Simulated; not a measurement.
## Calculated with an electronic-structure code: La₃Ni₂B₂N₃, single run

Launch command:

```bash
dft run input.yaml --threads 1 --pin off --max-ram 2560MiB --backend cpu --events-out ev --progress --plain --runs-dir out
```

input.yaml:

```yaml
crystal:
  lattice:
    - [-1.87478154, 1.87478154, 10.33655862]
    - [1.87478154, -1.87478154, 10.33655862]
    - [1.87478154, 1.87478154, -10.33655862]
  atoms:
    - { symbol: La, position: [0.37054, 0.37054, 0.0] }
    - { symbol: La, position: [0.62946, 0.62946, 0.0] }
    - { symbol: Ni, position: [0.25, 0.75, 0.5] }
    - { symbol: Ni, position: [0.75, 0.25, 0.5] }
    - { symbol: "N", position: [0.1242, 0.1242, 0.0] }
    - { symbol: "N", position: [0.8758, 0.8758, 0.0] }
    - { symbol: La, position: [0.0, 0.0, 0.0] }
    - { symbol: "N", position: [0.5, 0.5, 0.0] }
    - { symbol: B, position: [0.1937, 0.1937, 0.0] }
    - { symbol: B, position: [0.8063, 0.8063, 0.0] }
  symmetry: { tolerance: 0.0003 }
kpoints:
  mp_grid: { grid: [7, 7, 7], shift: [0, 0, 0] }
magnetization:
  spin_polarized: false
scf:
  occupations: { method: fermi_dirac }
  max_iter: 60
hamiltonian:
  pseudopotentials: { kind: paw }
  xc: b3-lyp
basis:
  ecutwfc: 500
output:
  forces: true
  stress: true
  eigenvalues: true
```

Origin of the cell: a database entry, scaled a little.

Output:

```
Error: YAML parse error: error: line 27 column 7: hamiltonian.xc: unknown variant `b3-lyp`, expected one of `lda`, `lda-pw`, `pw92`, `pbe`, `pbesol`, `rpbe`, `revpbe`, `blyp`, `pbe0`, `revpbe0`, `b3lyp`, `b3lyp5`, `hse06`, `wpbeh`, `hiss`, `lc_wpbe`, `cam_b3lyp`, `hf`, `r2scan`, `r2scanh`, `r2scan0`, `r2scan50`
  --> <input>:27:7
   |
25 | hamiltonian:
26 |   pseudopotentials: { kind: paw }
27 |   xc: b3-lyp
   |       ^ hamiltonian.xc: unknown variant `b3-lyp`, expected one of `lda`, `lda-pw`, `pw92`, `pbe`, `pbesol`, `rpbe`, `revpbe`, `blyp`, `pbe0`, `revpbe0`, `b3lyp`, `b3lyp5`, `hse06`, `wpbeh`, `hiss`, `lc_wpbe`, `cam_b3lyp`, `hf`, `r2scan`, `r2scanh`, `r2scan0`, `r2scan50`
28 | basis:
29 |   ecutwfc: 500
   |
```

**Question.** What went wrong?

**Answer.** It holds an unknown functional: `hamiltonian.xc` typed as b3-lyp. The input was rejected before any iteration.

The run behind this (10 atoms in its input) lasted 0.01 s of wall time on one thread (processor not recorded). The program was a development build.
